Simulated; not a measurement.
# YN: the effect of functional

Crystal: YN.

```xyz
2
Lattice="0.0000 2.6122 2.6122 2.6122 0.0000 2.6122 2.6122 2.6122 0.0000" Properties=species:S:1:pos:R:3 pbc="T T T"
Y     0.0000    0.0000    0.0000
N     1.3061    1.3061    1.3061
```

The cell comes from a database or a generator and needn't be the stable form of this composition.

The cell isn't the ideal one: volume scaled by 0.96.

Alike in all runs:

* Program: an electronic-structure code
* Task: single point
* Potentials or basis: all-electron LAPW, scalar-relativistic
* Cutoff: 281 eV (chosen from the basis error)
* Basis error allowed: 0.001 eV/atom
* k mesh: 9 × 9 × 9
* Occupations: fermi-dirac, width 0.05 eV
* Spin: no spin polarisation

Q: One run gave: gap on the mesh 2.12 eV; pressure -2.7 GPa. Which functional did it use?
A. LDA
B. r2SCAN
C. PBEsol

A: A.

| functional | gap on the mesh (eV) | pressure (GPa) |
| --- | --- | --- |
| LDA | 2.12 | -2.7 |
| PBEsol | 2.10 | 0.1 |
| r2SCAN | 2.65 | 3.1 |

Caveats: an odd mesh through Γ misses points on the zone boundary, where band edges often lie.

Runs at the PBE level aren't shown here.

Wall-clock times with 2 atoms in the input: LDA single point, 15 s; PBEsol single point, 16 s; r2SCAN single point, 18 s. They ran on one thread of Arm Neoverse V1. This isn't a like-for-like benchmark. The hosts were shared, and the program was a development build.
